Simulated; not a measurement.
**Sr₄LiB₃N₆ single point**

input.yaml

```yaml
crystal:
  lattice:
    - [-3.714026, 3.714026, 3.714026]
    - [3.714026, -3.714026, 3.714026]
    - [3.714026, 3.714026, -3.714026]
  atoms:
    - { symbol: B, position: [0.0, 0.5, 0.5] }
    - { symbol: B, position: [0.5, 0.0, 0.5] }
    - { symbol: B, position: [0.5, 0.5, 0.0] }
    - { symbol: "N", position: [0.0, 0.3179, 0.3179] }
    - { symbol: "N", position: [0.3179, 0.0, 0.3179] }
    - { symbol: "N", position: [0.0, 0.6821, 0.6821] }
    - { symbol: "N", position: [0.6821, 0.0, 0.6821] }
    - { symbol: "N", position: [0.3179, 0.3179, 0.0] }
    - { symbol: "N", position: [0.6821, 0.6821, 0.0] }
    - { symbol: Li, position: [0.0, 0.0, 0.0] }
    - { symbol: Sr, position: [0.5, 0.5, 0.5] }
    - { symbol: Sr, position: [0.5, 0.0, 0.0] }
    - { symbol: Sr, position: [0.0, 0.0, 0.5] }
    - { symbol: Sr, position: [0.0, 0.5, 0.0] }
  symmetry: { tolerance: 0.0003 }
kpoints:
  mp_grid: { grid: [5, 5, 5], shift: [0, 0, 0] }
  band_path:
    path:
      - [0.0, 0.0, 0.0]
      - [0.5, -0.5, 0.5]
      - [0.0, 0.0, 0.5]
      - [0.0, 0.0, 0.0]
      - [0.25, 0.25, 0.25]
      - [0.5, -0.5, 0.5]
      - [0.25, 0.25, 0.25]
      - [0.0, 0.0, 0.5]
    npoints: 8
magnetization:
  spin_polarized: false
scf:
  occupations: { method: fermi_dirac }
  lower_state_search: "off"
  max_iter: 200
hamiltonian:
  pseudopotentials: { kind: paw }
  xc: pbe
basis:
  ecutwfc: 420
  fft_grid_basis: typed
output:
  forces: true
  stress: true
  eigenvalues: true
  bader: true
  populations: true
  elf: true
  write_potential: true
  volumetric_format: npy
  dos:
    e_range: [-12, 8]
    de: 0.05
    projected: { site_lists: { B: [B], Li: [Li], "N": ["N"], Sr: [Sr] } }
checkpoint:
  read: saved_state
```

The run starts from an earlier solution of this cell. 

Parts of the output:

```
Pseudopotentials: kind: paw
Pseudopotential: B, paw, valence charge 3, recommended cutoff 420 eV (normal), B.paw
Pseudopotential: N, paw, valence charge 5, recommended cutoff 420 eV (normal), N.paw
Pseudopotential: Li, paw, valence charge 3, recommended cutoff 420 eV (normal), Li.paw
Pseudopotential: Sr, paw, valence charge 10, recommended cutoff 420 eV (normal), Sr.paw
Functional definition: PBE
  exchange = pbe_x(kappa = kappa, mu = beta*pi^2/3)
  correlation = pbe_c(beta = beta)
Crystal: 14 atoms, lattice volume = 204.925 Å³
Basis set: ecut = 420 eV, 4093 PW (Γ), exchange–correlation on 90×90×90 points (8 copies of the dense FFT grid, shifted against one another)
Bands: 55, of which v1, the nominal top of the filled ones, is band 41 counted from 1 (40 counted from 0)
Symmetry: 48 space group operations
Space group: Im-3m (ITA 229), of the structure as read, at distance tolerance 1.8e-3 Å
k-points: 10 of 125
Initial density: read from a saved state, or passed on in memory by an earlier SCF of this step, an earlier step, the calling program or the single point that the run made first
Functional: x = pbe(κ = 0.804, μ = 0.2195), c = pbe(β = 0.0667)
Free energy (F): -17168.5200 eV
Harris-Foulkes:  -17168.5200 eV  (|F-HF|=3.48e-9)
Internal energy: -17168.5200 eV  (E = F + TS)
E sigma→0 (E₀):  -17168.5200 eV
Entropy (-TS):    0.0000 eV (-0.000 meV/atom)
Fermi energy:    8.3767 eV
--- Per-component energies (eV) ---
  E_band       = -393.1729
  E_kinetic    = 1937.9823
  E_local      = -3893.8564  (includes V_loc(G=0)·N_el)
  E_nonlocal   = 1088.9379
  E_hartree    = 1005.8875
  E_xc         = -1165.5200
  E_vxc        = -1239.9343  (∫ρ·V_xc dr)
  E_paw        = -11799.1964  (= ΣΔE_a)
  E_vpaw       = -298.0775  (= ΣTr[D̂ρ^β])
  E_aug_tail   = 0.0006  (compensation charges beyond the density's cutoff)
  E_ewald      = -4342.7554
  E_smearing   =  0.0000  (= −TS)
--- Forces (eV/Å), atoms counted from 1 ---
  atom   1  B      0.0000     0.0000     0.0000
  atom   2  B      0.0000     0.0000     0.0000
  atom   3  B      0.0000     0.0000     0.0000
  atom   4  N      0.2467     0.0000     0.0000
  atom   5  N      0.0000     0.2467     0.0000
  atom   6  N     -0.2467     0.0000     0.0000
  atom   7  N      0.0000    -0.2467     0.0000
  atom   8  N      0.0000     0.0000     0.2467
  atom   9  N      0.0000     0.0000    -0.2467
  atom  10  Li     0.0000     0.0000     0.0000
  atom  11  Sr     0.0000     0.0000     0.0000
  atom  12  Sr     0.0000     0.0000     0.0000
  atom  13  Sr     0.0000     0.0000     0.0000
  atom  14  Sr     0.0000     0.0000     0.0000
--- Stress (GPa, compression-positive) ---
        1.2762       0.0000       0.0000
        0.0000       1.2762       0.0000
        0.0000       0.0000       1.2762
  P = ⅓ Tr σ = 1.2762 GPa (12.762 kbar)
--- Bader charges: 14 sites ---
  site symbol  charge [e]  shift [e]
     0      B      1.9647     0.0003
     1      B      1.9647     0.0003
     2      B      1.9647     0.0003
     3      N     -2.1318     0.0001
     4      N     -2.1319     0.0001
     5      N     -2.1319     0.0001
     6      N     -2.1319     0.0001
     7      N     -2.1318     0.0001
     8      N     -2.1319     0.0001
     9     Li      0.8972     0.0006
    10     Sr      1.5000     0.0000
    11     Sr      1.4999     0.0000
    12     Sr      1.4999     0.0000
    13     Sr      1.4999     0.0000
```

Absolute energies hang on the potentials; compare differences alone.

Origin: a database entry at a rescaled volume.

Time and hardware: the run behind this (14 atoms in its input) took 1.8 min on one thread (processor not recorded). The program was a development build.
